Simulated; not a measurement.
The system is LaSi3Rh.

```
La Rh Si
1.0
    -2.13487    2.13487    4.93463
     2.13487   -2.13487    4.93463
     2.13487    2.13487   -4.93463
La Rh Si
1 1 3
Direct
  0.99950 0.99950 0.00000
  0.65453 0.65453 0.00000
  0.76202 0.26202 0.50000
  0.26202 0.76202 0.50000
  0.41193 0.41193 0.00000
```

The cell is a database's computed one.

| Quantity | Value |
| --- | --- |
| Program | unnamed code |
| Task | relaxation of cell and atoms |
| Functional | PBEsol |
| Potentials or basis | built-in PAW |
| Cutoff | 420 eV (not typed: the program's choice for these potentials) |
| k mesh | 9 × 9 × 9 |
| Occupations | fermi-dirac, width 0.05 eV |
| Spin | no spin polarisation |

At the start: volume 17.99 Å³/atom.

How do energy, volume and symmetry change on relaxing?

It ends after 4 steps and the volume is 17.61 Å³/atom (-2.1 %); space group I4mm (No. 107, to 0.05 Å).

Step by step:
```tsv
step	energy change (eV)	largest force (eV/Å)	volume (Å³)
1	0.0000	0.1063	89.96
2	-0.0166	0.0238	87.53
3	-0.0176	0.0099	88.03
4	-0.0172	0.0097	88.03
```

Final structure:
```cif
data_structure
_symmetry_space_group_name_H-M 'P 1'
_symmetry_Int_Tables_number 1
_cell_length_a 5.7419
_cell_length_b 5.7419
_cell_length_c 5.7419
_cell_angle_alpha 136.668
_cell_angle_beta 136.668
_cell_angle_gamma 62.950
_cell_volume 88.03
loop_
_atom_site_label
_atom_site_type_symbol
_atom_site_fract_x
_atom_site_fract_y
_atom_site_fract_z
_atom_site_occupancy
La1 La 0.99977 0.99977 0.00000 1
Rh1 Rh 0.65409 0.65409 0.00000 1
Si1 Si 0.76203 0.26203 0.50000 1
Si2 Si 0.26203 0.76203 0.50000 1
Si3 Si 0.41208 0.41208 0.00000 1
```

Caveat: the plane-wave basis is chosen anew once the cell has moved, so the energies of steps on either side of that aren't comparable; the PAW data sets come from PBE, with cores solved anew for the run's functional, which leaves a small shift of forces and pressure.

Time and hardware: the PBEsol cell relaxation behind this (5 atoms in its input) took 29 s of wall time on 2 threads of Intel Xeon Platinum 8488C (Sapphire Rapids), with a peak memory of 0.54 GiB. The command was `dft run input.yaml --threads 2 --pin off --max-ram 5632MiB --backend cpu --events-out ev --progress --plain --runs-dir out`. The host was shared with other jobs. The program was a development build.
